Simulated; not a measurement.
InP with Se replacing P — gradients around a point defect

Defect: Se replacing P, cell charge +1, 54 atoms; a supercell of InP (zinc blende type, F-43m) built from an entry of the Crystallography Open Database (COD), with the ions relaxed around the defect (PBE).

Space group F-43m (No. 216); a = 17.6061 Å.

| site | Wyckoff | site symmetry | x | y | z |
| --- | --- | --- | --- | --- | --- |
| In1 | 16e | .3m | 0.4113 | 0.0887 | 0.4113 |
| In3 | 24g | 2.mm | 0.7500 | 0.0838 | 0.7500 |
| In5 | 48h | ..m | 0.7511 | 0.9169 | 0.5831 |
| In14 | 4d | -43m | 0.7500 | 0.7500 | 0.7500 |
| In18 | 16e | .3m | 0.0833 | 0.5833 | 0.9167 |
| Se | 4a | -43m | 0.5000 | 0.0000 | 0.5000 |
| P29 | 48h | ..m | 0.6673 | 0.9988 | 0.6673 |
| P32 | 16e | .3m | 0.8332 | 0.8332 | 0.6668 |
| P36 | 16e | .3m | 0.1666 | 0.6666 | 0.8334 |
| P42 | 24f | 2.mm | 0.0000 | 0.6662 | 0.0000 |

One atom of each set is listed; the run and its k-mesh use a cell of 54 atoms with edges of 12.45, 12.45, 12.45 Å.

Level of theory: DFT, PBE, plane waves and PAW (field gradients read without the response of the frozen cores, which leaves them typically 4 to 6 % off), scalar-relativistic, 420 eV cutoff, Γ-centred 3×3×3 k-points, Fermi–Dirac smearing 0.01 eV, cell charge +1.

Conventions: |V_zz| ≥ |V_yy| ≥ |V_xx|, η = (V_xx − V_yy)/V_zz, C_Q = eQV_zz/h.

Moments used: Q(115In) = 772.0 mb. A dash for C_Q marks nuclei without such a moment.

(1) What gradients do the nuclei at and around the defect feel?

## Answers

(1) The run is not spin-polarised.

```json
{"site": "Se", "atoms alike": "1", "distance (Å)": "0.00", "to the next image (Å)": "12.45", "V_zz (10²¹ V/m²)": "0.00", "η": "–", "C_Q (MHz)": "–"}
{"site": "In1", "atoms alike": "4", "distance (Å)": "2.71", "to the next image (Å)": "10.36", "V_zz (10²¹ V/m²)": "15.03", "η": "0.00", "C_Q (MHz)": "280"}
{"site": "P29", "atoms alike": "12", "distance (Å)": "4.17", "to the next image (Å)": "8.28", "V_zz (10²¹ V/m²)": "0.76", "η": "0.27", "C_Q (MHz)": "–"}
{"site": "In5", "atoms alike": "12", "distance (Å)": "4.88", "to the next image (Å)": "8.67", "V_zz (10²¹ V/m²)": "-1.09", "η": "0.70", "C_Q (MHz)": "-20.3"}
{"site": "P42", "atoms alike": "6", "distance (Å)": "5.88", "to the next image (Å)": "9.28", "V_zz (10²¹ V/m²)": "0.14", "η": "0.65", "C_Q (MHz)": "–"}
{"site": "In3", "atoms alike": "6", "distance (Å)": "6.40", "to the next image (Å)": "6.40", "V_zz (10²¹ V/m²)": "0.80", "η": "0.52", "C_Q (MHz)": "14.9"}
{"site": "P32", "atoms alike": "4", "distance (Å)": "7.19", "to the next image (Å)": "7.19", "V_zz (10²¹ V/m²)": "-0.077", "η": "0.00", "C_Q (MHz)": "–"}
{"site": "In18", "atoms alike": "4", "distance (Å)": "7.62", "to the next image (Å)": "7.62", "V_zz (10²¹ V/m²)": "0.047", "η": "0.00", "C_Q (MHz)": "0.874"}
```

The nearest sites are listed, then the nearest (where missing) and the farthest of each element: 8 of 10 sites, with |V_zz| up to 0.12 on the others.

In the pure host every site is cubic and has no gradient, so all of these come from the defect and its images; values under about 0.05 can also be noise of the relaxation.

The impurity has 4 In at 2.71 Å.

The defect repeats with the cell of 54 atoms, so it feels its images. In3, P32 and In18 lie about as near to a second image as to the first, so V_zz and η there (zeros too) aren't those beside a lone defect. The relaxation keeps the site symmetry -43m of the start, so the impurity can't leave its site; a start off the site could end lower. A uniform background compensates the cell's charge. Without spin–orbit coupling (the program notes it for In) the gradients can shift by some per cent, and by up to a factor of two as the program warns. With a gap of 0.7 eV on this mesh, small gradients can still move by 0.1 × 10²¹ V/m² or more as the k-mesh gets denser.

Timing: the run behind this (54 atoms in its input) needed 1.9 min (wall time) on 4 threads of Intel Xeon 6975P-C (Granite Rapids), with a peak memory of 5.7 GiB. Command: `dft run input.yaml --threads 4 --pin off --max-ram 8192MiB --backend cpu --events-out ev --progress --plain --runs-dir out`. The machine was shared, and the program was a development build.
